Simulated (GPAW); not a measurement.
Crystal: ZnS (Wurtzite-2H).

```xyz
4
Lattice="3.8110 0.0000 0.0000 -1.9055 3.3004 0.0000 0.0000 0.0000 6.2340" Properties=species:S:1:pos:R:3 pbc="T T T"
Zn    1.9055    1.1001    3.1170
Zn    0.0000    2.2003    0.0000
S     1.9055    1.1001    5.5171
S     0.0000    2.2003    2.4001
```

| Item | Value |
| --- | --- |
| Program | GPAW 26.7.0 |
| Task | relaxation of cell and atoms |
| Functional | BLYP |
| Potentials or basis | PAW data sets generated in the run's folder for this functional |
| Cutoff | 600 eV |
| Basis | pw |
| k mesh | 6 × 6 × 3 |
| Occupations | fermi-dirac, width 0.05 eV |
| Spin | no spin polarisation |

At the start: pressure 5.6 GPa; volume 19.60 Å³/atom.

Where does the relaxation end?

Over 8 steps the energy falls by 30.2 meV/atom and the volume is 21.15 Å³/atom (+7.9 %); space group P6_3mc (No. 186, to 0.05 Å).

The path:
```tsv
step	energy change (eV)	largest force (eV/Å)	pressure (GPa)	volume (Å³)
1	0.0000	0.3288	5.56	78.41
2	-0.0250	0.2758	4.91	78.98
3	-0.1138	0.0755	0.99	83.22
4	-0.1161	0.0920	0.57	83.76
5	-0.1183	0.0787	0.16	84.31
6	-0.1201	0.0389	-0.10	84.65
7	-0.1207	0.0021	-0.11	84.67
8	-0.1207	0.0104	-0.05	84.58
```

Final structure:
```
CELL_PARAMETERS angstrom
3.90888 0.00000 0.00000
-1.95444 3.38519 0.00000
0.00000 0.00000 6.39211
ATOMIC_POSITIONS crystal
Zn 0.66667 0.33333 0.50484
Zn 0.33333 0.66667 0.00484
S 0.66667 0.33333 0.88016
S 0.33333 0.66667 0.38016
```

Caveat: the real-space grid changes only in steps as the cell moves.

Cost: the BLYP cell relaxation behind this (4 atoms in its input) needed 2.6 min on one thread of Intel Xeon Platinum 8488C (Sapphire Rapids). The host was shared with other jobs.
